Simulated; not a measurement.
# Sr2HN: normal modes

The task, for Sr2HN: compute the harmonic modes.

Computed with an electronic-structure code (DFT PBEsol, scalar-relativistic, plane waves, PAW, unless a step's input says otherwise).

2 further runs of the same task are left out: 2 set aside as unsound or not needed.

## (1) The system as given

It takes space group R-3m (No. 166, trigonal). Conventional cell: a = 3.766 Å, b = 3.766 Å, c = 18.730 Å, α = 90.00°, β = 90.00°, γ = 120.00°. Around Sr (site symmetry 3m) lie 3 N at 2.56 Å and 3 H at 2.80 Å. H (site symmetry -3m) is surrounded by 6 Sr at 2.80 Å. Around N (site symmetry -3m) lie 6 Sr at 2.56 Å.

Structure file:

```
CELL_PARAMETERS angstrom
1.88307 1.08719 6.24333
-1.88307 1.08719 6.24333
0.00000 -2.17438 6.24333
ATOMIC_POSITIONS crystal
Sr 0.76096 0.76096 0.76096
Sr 0.23904 0.23904 0.23904
H 0.00000 0.00000 0.00000
N 0.50000 0.50000 0.50000
```

It goes back to an entry of the Materials Project, which need not be the stable form.

This cell was relaxed beforehand with the same method: volume 19.17 Å³/atom, gap on the mesh 1.76 eV.

## (2) Zero of the scan

The input, input.yaml:

```yaml
crystal:
  lattice:
    - [1.8830664919, 1.087188946, 6.2433285725]
    - [-1.8830664919, 1.087188946, 6.2433285725]
    - [0.0, -2.174377892, 6.2433285725]
  atoms:
    - { symbol: Sr, position: [0.7609611784, 0.7609611784, 0.7609611784] }
    - { symbol: Sr, position: [0.2390388216, 0.2390388216, 0.2390388216] }
    - { symbol: H, position: [0.0, 0.0, 0.0] }
    - { symbol: "N", position: [0.5, 0.5, 0.5] }
basis:
  ecutwfc: 420
kpoints:
  mp_grid: { grid: [12, 12, 12] }
hamiltonian:
  xc: pbesol
scf:
  occupations: { method: gaussian, width: 0.05 }
output:
  forces: true
  stress: true
  eigenvalues: true
  write_density: true
  write_potential: true
  elf: true
  volumetric_format: npy
```

Command:

```sh
$ dft run input.yaml --threads 2 --pin off --max-ram 5120MiB --backend cpu --events-out ev --progress --plain --runs-dir out
```

Output:

```text
Warning: RAYON_NUM_THREADS=2 ignored (pool sized by the plan → 2); use --threads N
basis.fft_grid_basis auto: the FFT boxes are laid along the combinations [[1, -1, 0], [0, 1, 0], [0, -1, 1]] of the cell's own vectors, 3.766, 6.611 and 3.766 Å long. The dense box has 27×45×27 points. Along the cell's own vectors, as sized, it would have 45×45×45, 2.78 times as many. Of the 12 symmetry operations that the crystal satisfies within crystal.symmetry.tolerance (time reversal apart; of a slab, those that keep its plane) the dense box along the cell's own vectors carries 12, and the one as laid loses 8 of those. basis.fft_grid_basis: typed keeps the cell's own vectors: state it where this run's energies or levels are differenced outside the engine with another run's, or held beside a run that keeps those vectors. Those combinations have planes normal to reciprocal vector 3, as the cell's own vectors have. Each planar average written beside output.write_density, output.write_potential has a row for each plane of the box: 27. The volumetric files lie along those combinations, not along the cell's own vectors: a cube or XSF file states them, and fields.json those of NumPy files.
Engine: dft, aarch64-unknown-linux-gnu
Pseudopotentials: kind: paw
Pseudopotential: Sr, paw, valence charge 10, recommended cutoff 420 eV (normal), Sr.paw
Pseudopotential: H, paw, valence charge 1, recommended cutoff 420 eV (normal), H.paw
Pseudopotential: N, paw, valence charge 5, recommended cutoff 420 eV (normal), N.paw
Functional definition: PBEsol
  exchange = pbesol_x
  correlation = pbesol_c
Crystal: 4 atoms, lattice volume = 76.690 Å³
Basis set: ecut = 420 eV, 1497 PW (Γ), FFT grids on a1−a2, a2, −a2+a3, exchange–correlation on 54×90×54 points (8 copies of the dense FFT grid, shifted against one another)
Bands: 17, of which v1, the nominal top of the filled ones, is band 13 counted from 1 (12 counted from 0)
Symmetry: 12 space group operations
Space group: R-3m (ITA 166), of the structure as read, at distance tolerance 4.2e-5 Å
k-points: 189 of 1728
Non-local potential: Sr, projectors of the file, l = 0: 3, l = 1: 2, l = 2: 2
Non-local potential: H, projectors of the file, l = 0: 2, l = 1: 1
Non-local potential: N, projectors of the file, l = 0: 2, l = 1: 2, l = 2: 1
PAW form: soft (Blöchl's): semilocal exchange-correlation on the pseudo side does not see the compensation charge
PAW frozen core: Sr, regenerated for the run's functional, and the local potential with it (the file was generated under x = pbe(κ = 0.804, μ = 0.2195149727645171), c = pbe(β = 0.06672455060314922))
PAW frozen core: N, regenerated for the run's functional, and the local potential with it (the file was generated under x = pbe(κ = 0.804, μ = 0.2195149727645171), c = pbe(β = 0.06672455060314922))
PAW one-centre angular grid: Sr, 110 points (default); XC on 64 Gauss nodes
PAW one-centre angular grid: H, 110 points (default); XC on 64 Gauss nodes
PAW one-centre angular grid: N, 110 points (default); XC on 64 Gauss nodes
Initial density: superposition of atomic densities (neutral atoms: chi_scale 0, normalization atom), corrected by the library's trained network
Initial wavefunctions: pseudopotential atomic-orbital guess
Functional: x = pbesol(κ = 0.804, μ = 0.12345679012345678), c = pbesol(β = 0.046)
SCF iter   1: F=—  HF=-7381.310148 eV  |F-HF|=—  |Δ(HF+E_count)|=         —  Δρ=9.83e-3  dr2=9.04e-2  ethr=1.77e-3  ⟨swp⟩=8.9  Hψ=21951  notcnv=0
preconditioner: auto → none  [insulator: Δε(μ)=1.643 eV  Ē_g=13.594 eV  σ=0.050 eV  W_gap=1.00  n_scr=16 (ndim 8)  ℏωp=19.9 eV  f_vac=0.000  D(μ)=0.00/eV (n_scr^D=0)  ε∞_Penn≈3.1]
SCF iter   2: F=—  HF=-7381.292876 eV  |F-HF|=—  |Δ(HF+E_count)|=   1.73e-2  Δρ=1.70e-3  dr2=1.91e-3  ethr=3.48e-4  ⟨swp⟩=2.4  Hψ=6335  notcnv=0
SCF iter   3: F=—  HF=-7381.292599 eV  |F-HF|=—  |Δ(HF+E_count)|=   2.77e-4  Δρ=6.43e-4  dr2=2.46e-4  ethr=7.35e-6  ⟨swp⟩=2.1  Hψ=5092  notcnv=0
SCF iter   4: F=—  HF=-7381.292609 eV  |F-HF|=—  |Δ(HF+E_count)|=   1.01e-5  Δρ=1.39e-4  dr2=1.04e-5  ethr=9.44e-7  ⟨swp⟩=2.7  Hψ=4935  notcnv=0
SCF iter   5: F=—  HF=-7381.292605 eV  |F-HF|=—  |Δ(HF+E_count)|=   4.36e-6  Δρ=3.45e-5  dr2=5.69e-7  ethr=3.98e-8  ⟨swp⟩=2.3  Hψ=4410  notcnv=0
SCF iter   6: F=-7381.292605 eV  HF=-7381.292605 eV  |F-HF|=2.00e-8  |Δ(HF+E_count)|=   3.08e-7  Δρ=5.80e-6  dr2=2.77e-8  ethr=3.85e-10  ⟨swp⟩=11.8  Hψ=28250  notcnv=0
SCF 1 converged in 6 iterations: F = -7381.292605 eV  dr2 = 2.77e-8
SCF converged after 6 iterations
Free energy (F): -7381.292605 eV
Harris-Foulkes:  -7381.292605 eV  (|F-HF|=2.00e-8)
Internal energy: -7381.292605 eV  (E = F + TS)
E sigma→0 (E₀):  -7381.292605 eV
Fermi energy:    7.976378 eV
--- Per-component energies (eV) ---
  E_band       = -165.994680
  E_kinetic    = 634.354039
  E_local      = -1604.974735  (includes V_loc(G=0)·N_el)
  E_nonlocal   = 453.835130
  E_hartree    = 432.539834
  E_xc         = -413.041158
  E_vxc        = -412.398168  (∫ρ·V_xc dr)
  E_paw        = -5411.086151  (= ΣΔE_a)
  E_vpaw       = -101.892304  (= ΣTr[D̂ρ^β])
  E_aug_tail   = -0.000976  (compensation charges beyond the density's cutoff)
  E_ewald      = -1473.215382
  E_core_change = 0.296794  (= ΣΔE_core)
  E_smearing   = -0.000000  (= −TS)
  E_closure    = 0.000000  (closes the sum)
  Σ components = -7381.292605   (vs F -7381.292605, Δ=0.00e0)
--- Forces (eV/Å), atoms counted from 1 ---
  atom   1  Sr     0.00000000     0.00000000     0.00013125
  atom   2  Sr    -0.00000000    -0.00000000    -0.00013125
  atom   3  H      0.00000000     0.00000000     0.00000000
  atom   4  N      0.00000000    -0.00000000     0.00000000
  max |Σ_I F_I| component: 2.31e-18 eV/Å
--- Stress (GPa, compression-positive) ---
        0.001888       0.000000      -0.000000
        0.000000       0.001888       0.000000
       -0.000000       0.000000       0.001272
  P = ⅓ Tr σ = 0.0017 GPa (0.017 kbar)
--- Band table (eV; the first three rows and the last of 189) ---
  k-point 0: bands = ["-26.4558", "-26.3407", "-9.2502", "-8.2888", "-8.2888", "-8.2206", "-8.1864", "-8.1864", "-3.2997", "3.5963", "5.4897", "6.8547", "6.8547", "11.5108", "11.7820", "11.8395", "11.8395"]
  k-point 1: bands = ["-26.4502", "-26.3388", "-9.2307", "-8.3460", "-8.3027", "-8.2391", "-8.2140", "-8.1914", "-3.2655", "3.6037", "5.6060", "6.8751", "6.8779", "11.1282", "11.6908", "11.8980", "11.9538"]
  k-point 2: bands = ["-26.4344", "-26.3338", "-9.1797", "-8.4836", "-8.3605", "-8.3390", "-8.2248", "-8.2066", "-3.1884", "3.6743", "5.8880", "6.8793", "6.9352", "10.5894", "11.0097", "11.8746", "12.0563"]
  k-point 188: bands = ["-26.4427", "-26.3543", "-9.0864", "-8.4354", "-8.2749", "-8.2749", "-8.2009", "-8.2009", "-3.2155", "3.3287", "6.4206", "6.8890", "6.8890", "9.2801", "11.9088", "12.0349", "12.0349"]
```

It took 7.5 s on 2 threads of Arm Neoverse V2, shared host; peak memory 0.47 GiB.

Axes a, b and c in the maps are those of this run's conventional cell (a, b, c = 3.766, 3.766, 18.730 Å).

Density in a lattice plane of the grid's cell (edges 3.77 and 18.73 Å, at 0.000 of the third edge), which holds Sr and H and N.

Values in e/Å³, 12 rows by 6 columns:
```
0.04 0.05 0.16 0.34 0.16 0.05
0.11 0.10 0.19 0.30 0.19 0.10
1.79 2.09 0.18 0.05 0.17 2.09
0.03 0.03 0.06 0.09 0.06 0.03
0.08 0.07 0.16 0.35 0.16 0.07
3.51 1.49 0.20 0.08 0.20 1.49
0.08 0.07 0.16 0.35 0.16 0.07
0.03 0.03 0.06 0.09 0.06 0.03
1.79 2.09 0.17 0.05 0.18 2.09
0.11 0.10 0.19 0.30 0.19 0.10
0.04 0.05 0.16 0.34 0.16 0.05
1.69 0.31 0.06 0.03 0.06 0.31
```
Columns run along the first of these edges and rows up along the second, over one cell in 6 and 12 even steps from the bottom left corner. Atoms in the plane (fractional): Sr at (0.00, 0.76), Sr at (1.00, 0.24), H at (0.00, 0.00), N at (0.00, 0.50).

ELF in the same plane.

Ten even steps from ' ' (0.01) to '@' (1.00):
```
%%--  ..  --
    ..--..  
  ..------..
%%**..++..**
  %%::  ::%%
++::  ==  ::
    ::--::  
::  ..--..  
##++..--  ++
  %%==  ==%%
##++  --..++
::  ..--..  
    ::--::  
++::  ==  ::
  %%::  ::%%
%%**..++..**
  ..------..
    ..--..  
%%--  ..  --
@@@@==  ==@@
```
Columns run along the first of these edges and rows up along the second, over one cell in 6 and 20 even steps from the bottom left corner. Atoms in the plane (fractional): Sr at (0.00, 0.76), Sr at (1.00, 0.24), H at (0.00, 0.00), N at (0.00, 0.50).

Both are smooth fields of the valence electrons: close to the nuclei they are not physical.

Maxima of ELF outside the ion cores: 1.00 at H; 0.84 in the shell around N, 0.7 Å from N.

The reference gives a free energy of -7381.2926 eV, pressure 0.00 GPa, largest force 0.000 eV/Å and gap on the mesh 1.76 eV.

## (3) Zone-centre phonons by finite displacements

input.yaml, as its differences from that of step 2:

```diff
@@ -19,8 +19,8 @@
 output:
-  forces: true
-  stress: true
   eigenvalues: true
-  write_density: true
-  write_potential: true
-  elf: true
-  volumetric_format: npy
+phonons:
+  method: fd
+  supercell: [1, 1, 1]
+  amplitude: 0.02
+  eigenvectors: true
+  dielectric: false
```

Command:

```sh
$ dft run input.yaml --threads 2 --pin off --max-ram 5120MiB --backend cpu --events-out ev --progress --plain --runs-dir out
```

Output, cut to the lines that bear on the results:

```text
Warning: RAYON_NUM_THREADS=2 ignored (pool sized by the plan → 2); use --threads N
[...]
Pseudopotentials: kind: paw
Pseudopotential: Sr, paw, valence charge 10, recommended cutoff 420 eV (normal), Sr.paw
Pseudopotential: H, paw, valence charge 1, recommended cutoff 420 eV (normal), H.paw
Pseudopotential: N, paw, valence charge 5, recommended cutoff 420 eV (normal), N.paw
Functional definition: PBEsol
[...]
Crystal: 4 atoms, lattice volume = 76.690 Å³
Basis set: ecut = 420 eV, 1497 PW (Γ), exchange–correlation on 90×90×90 points (8 copies of the dense FFT grid, shifted against one another)
Bands: 17, of which v1, the nominal top of the filled ones, is band 13 counted from 1 (12 counted from 0)
Symmetry: 12 space group operations
k-points: 189 of 1728
[...]
SCF iter   1: F=—  HF=-7381.310093 eV  |F-HF|=—  |Δ(HF+E_count)|=         —  Δρ=9.83e-3  dr2=9.04e-2  ethr=1.77e-3  ⟨swp⟩=9.0  Hψ=22029  notcnv=0
[...]
  atom   4  N      0.00000000     0.00000000    -0.00000000
[...]
--- Band table (eV; the first three rows and the last of 189) ---
  k-point 0: bands = ["-26.4559", "-26.3407", "-9.2503", "-8.2888", "-8.2888", "-8.2207", "-8.1864", "-8.1864", "-3.2997", "3.5963", "5.4897", "6.8547", "6.8547", "11.5108", "11.7820", "11.8394", "11.8394"]
[...]
--- Phonons: 4 displaced members + reference (amplitude 0.02 Å, Σ member SCF iterations 28) ---
  symmetry images taken by strict's conditions (phonons.symmetry_images: auto; settled by no image being taken that strict refuses)
  ASR residual: 6.071e-4 → 0.000e0 eV/Å²; symmetrization residual: 2.750e-4 eV/Å²
  largest component of a force at the reference: 3.2e-4 eV/Å
  ASR residual per site (eV/Å²): 1.77e-4 1.77e-4 1.86e-4 6.07e-4
  Γ frequencies (cm⁻¹): 0.00 0.00 0.00 106.94 106.94 200.72 243.30 243.30 349.68 499.02 499.02 698.65
  density of states and harmonic sums: on the 19×19×19 q-mesh, interpolated from the force constants of a 1×1×1 supercell (no non-analytic term)
  largest difference from the sums on the solved wave vectors: F 5.80e-1 eV, S 8.38e-4 and C_V 2.58e-4 eV/K
[...]
```

Wall time 85 s (2 threads of Arm Neoverse V2, shared host); peak memory 0.97 GiB.

Wavenumbers in cm⁻¹, from the file of eigenvectors (i: imaginary; no LO–TO term): 1: 0, 2: 0, 3: 0, 4: 107, 5: 107, 6: 201, 7: 243, 8: 243, 9: 350, 10: 499, 11: 499, 12: 699. Three modes near zero are the rigid translations.

## (4) Outcome

| quantity | value |
| --- | --- |
| modes | 12 from 0 to 699 cm⁻¹ |

In words: The cell is stable against its own zone-centre modes, which says nothing of other wave vectors.
